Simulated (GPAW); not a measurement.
Runs of GPAW 26.7.0 on Ti. Symmetry: P6_3/mmc, No. 194, hexagonal system. The conventional cell has a = 2.950 Å, b = 2.950 Å, c = 4.680 Å, α = 90.00°, β = 90.00°, γ = 120.00°. Around Ti (site symmetry -6m2) lie 12 Ti at 2.89 to 2.95 Å. 

```csv
task,level,potentials or basis,cell,k mesh,smearing,band path,band points,optimizer,fmax,max steps,gap on the mesh (eV),pressure (GPa)
single point,PBE,"GPAW PAW data sets (gpaw-data 1.2.1), pw",as given,10 × 10 × 6,gaussian 0.02 eV,-,-,-,-,-,none,-2.0
single point,PBE,"GPAW PAW data sets (gpaw-data 1.2.1), pw",as given,10 × 10 × 6,gaussian 0.018 eV,-,-,-,-,-,none,-2.0
single point,PBEsol,"PAW data sets generated in the run's folder for this functional, pw",as given,10 × 10 × 6,fermi-dirac 0.05 eV,-,-,-,-,-,none,-6.2
band structure,LDA,"the program's PAW data sets (release 1.2.1) made for this functional, pw",as given,10 × 10 × 6,fermi-dirac 0.05 eV,"GMKGALHA,LM,KH",100,-,-,-,-,-10.3
relaxation of cell and atoms,PBEsol+D3(BJ),"PAW data sets generated in the run's folder for this functional, pw",relaxed,9 × 9 × 5,fermi-dirac 0.05 eV,-,-,BFGS,0.02 eV/Å,60,none,-0.1
density of states,PBEsol+D3(BJ),"PAW data sets generated in the run's folder for this functional, pw",as given,10 × 10 × 6,methfessel-paxton 0.1 eV,-,-,-,-,-,none,-11.6
band structure,RPBE,"the program's PAW data sets (release 1.2.1) made for this functional, pw",as given,10 × 10 × 6,fermi-dirac 0.05 eV,"GMKGALHA,LM,KH",80,-,-,-,-,(a)
```

Alike in all rows: no spin polarisation; cutoff (eV) 600.

**Question.** Fill in the values left out.

**Answer.** (a) 1.1.

Caveats: pairwise dispersion overbinds metals, which lowers pressure and volume (some runs); the real-space grid changes only in steps as the cell moves (some runs); this smearing can pin the Fermi level at a band edge (some runs).

A k mesh can miss the band edges.

A gap of «none» marks a metal or a gap under the smearing width.

Not every run made on this cell is shown here.

Run times: 7 timed runs behind this (inputs of 2 atoms) took 37 s to 2.1 min of wall time each (median 48 s), on one thread of various Arm Neoverse and Intel Xeon processors. Among them: PBEsol single point, 37 s; PBE single point (2 runs), 39 to 41 s each; LDA band structure, 48 s; RPBE band structure, 69 s; PBEsol+D3(BJ) cell relaxation, 89 s. This isn't a like-for-like benchmark. The hosts were shared with other jobs.
